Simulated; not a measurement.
How much do the gradients of CaH₁₂Br₂O₆ depend on the method?

Cell: a Materials Project structure (computed, not necessarily an observed phase), taken as it stands.

Space group P321 (No. 150); a = 8.1493, c = 4.0754 Å, γ = 120.00°.

```csv
site,Wyckoff,site symmetry,x,y,z
Ca,1a,32.,0.0000,0.0000,0.0000
H2,6g,1,0.0988,0.4227,0.0906
H8,6g,1,0.1101,0.7746,0.5177
Br,2d,3..,0.3333,0.6667,0.4105
O16,3e,.2.,0.6994,0.6994,0.0000
O19,3f,.2.,0.2063,0.2063,0.5000
```

One atom of each set is listed.

First run. Level of theory: DFT, PBE, plane waves and PAW, scalar-relativistic, 420 eV cutoff, Γ-centred 3×3×5 k-points, Fermi–Dirac smearing 0.02 eV.

```
site  V_zz (10²¹ V/m²)     η
  Ca              0.49  0.00
  H2              3.54  0.14
  H8              3.55  0.10
  Br             -6.96  0.00
 O16            -15.04  0.70
 O19            -13.36  0.80
```

Second run. The same atoms and settings, except that the functional is r2SCAN and the cutoff is 500 eV.

Problem. What does the second run give?

Solution. 

```
site    V_zz     η  change of V_zz
  Ca    0.53  0.00           +0.04
  H2    3.45  0.15           -0.09
  H8    3.46  0.11           -0.09
  Br   -6.33  0.00           +0.63
 O16  -15.40  0.71           -0.36
 O19  -13.73  0.80           -0.37
```

The largest change of V_zz is on Br, from -6.96 to -6.33. In per cent, |V_zz| changes by -3 to -2 on H, -9 on Br, +2 to +3 on O (all sites that start above 0.5).

The lattice is static: at room temperature water may turn and average the couplings of its hydrogen.
For the second run: The largest force is 0.6 eV/Å, so the atoms aren't at the calculated equilibrium and relaxing them would move these values.

Of two timed runs behind this (inputs of 21 atoms), the shorter needed 22 s of wall time and the longer 51 s, on one thread of Arm Neoverse V1. Launch command: `dft run input.yaml --threads 1 --pin off --max-ram 2560MiB --backend cpu --events-out ev --progress --plain --runs-dir out`. The hosts were shared, so the times are rough. The program was a development build.
